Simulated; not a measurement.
ZrHg3: strain energy, fitted

ZrHg3, Pm-3m, a = 4.362 Å. The structure is a COD entry; whether it is the stable form wasn't checked. The program: PBEsol, PAW, 420 eV, Γ-centred 12×12×12 mesh on 4 atoms, Gaussian smearing 0.10 eV; no spin polarisation. Series: biaxial strain in the a-b plane, c and atoms relaxed; x is the strain in per cent. y is the free energy over the unstrained cell, V0 = 20.744 Å³/atom.

```tsv
x (%)	y (meV/atom)
-3.0	?
-2.0	3.86
-1.0	0.58
0.0	0.00
1.0	0.30
2.0	2.08
3.0	5.60
```

**Question.** Fit y = c2 x² + c3 x³ to the other rows, turn c2 into a modulus, and predict the missing energy.

**Answer.** Least squares on the rows shown. y = 0.7863 x² − 0.06333 x³. In eV per unit strain² c2 is 7.863; M is the biaxial modulus (E = M V0 ε²): 7.863 × 160.2 / (20.744) = 61 GPa. With a term in x⁴ added, the coefficient of x² becomes 0.5339, 32 % less, which shows how far this figure hangs on the form. At x = -3.0 the fit asked for gives 8.79 meV/atom. The run gave 10.78 meV/atom, so the fit is 1.99 meV/atom too low, 18 % of the span of the series, against an rms of 0.36 meV/atom on the fitted rows. The row lies outside the fitted range. With a term in x⁴ added, a fit to the same known rows predicts 11.86 meV/atom, a smaller miss on the other side.

Spin–orbit coupling is left out, which can shift energies with elements as heavy as these.

Cost: 7 runs of about 18 core-minutes in all, on Arm Neoverse V1 (shared hosts).